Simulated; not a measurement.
CaPb$_{3}$, DFT, LDA, PAW with the program's default frozen-core files, scalar-relativistic, run on 1 thread of Intel(R) Xeon(R) Platinum 8488C (Sapphire Rapids) on a shared host.

The cell is COD entry 5910096, as deposited and not checked against the literature; nothing was relaxed. It is an old determination, and later ones may differ. The listed cell was then made from it by scaling, straining or moving an atom.

Command: `dft run input.yaml --threads 1 --pin off --max-ram 4096MiB --backend cpu --events-out ev --progress --plain --runs-dir out`

```yaml
crystal:
  lattice:
    - [4.7911556577, 0.0, 0.0]
    - [0.0, 4.7911556577, 0.0]
    - [0.0, 0.0, 4.7911556577]
  atoms:
    - { symbol: Ca, position: [0.0, 0.0, 0.0] }
    - { symbol: Pb, position: [0.0, 0.5, 0.5] }
    - { symbol: Pb, position: [0.5, 0.0, 0.5] }
    - { symbol: Pb, position: [0.5, 0.5, 0.0] }
kpoints:
  mp_grid: { grid: [7, 7, 7] }
scf:
  occupations: { method: fermi_dirac, width: 0.03 }
hamiltonian:
  xc: lda
  pseudopotentials: { kind: paw }
output:
  forces: true
  stress: true
  eigenvalues: true
  efg: { contact_densities: true }
```

(1) How large is the problem that the program sets up?

(2) About how long does it take, and how much memory does it use?

(3) And the same cell and mesh by crystal-made all-electron datasets, asked for forces, stress, eigenvalues, efg, on the same hardware?

Results:

(1) 20 irreducible k-points, 2109 plane waves at Γ, 32 bands.

(2) 4.9 s of wall time for 7 SCF iterations, with a peak of 0.47 GiB. Times on shared machines scatter by tens of per cent.

(3) 8.5 s, peak memory 0.54 GiB.
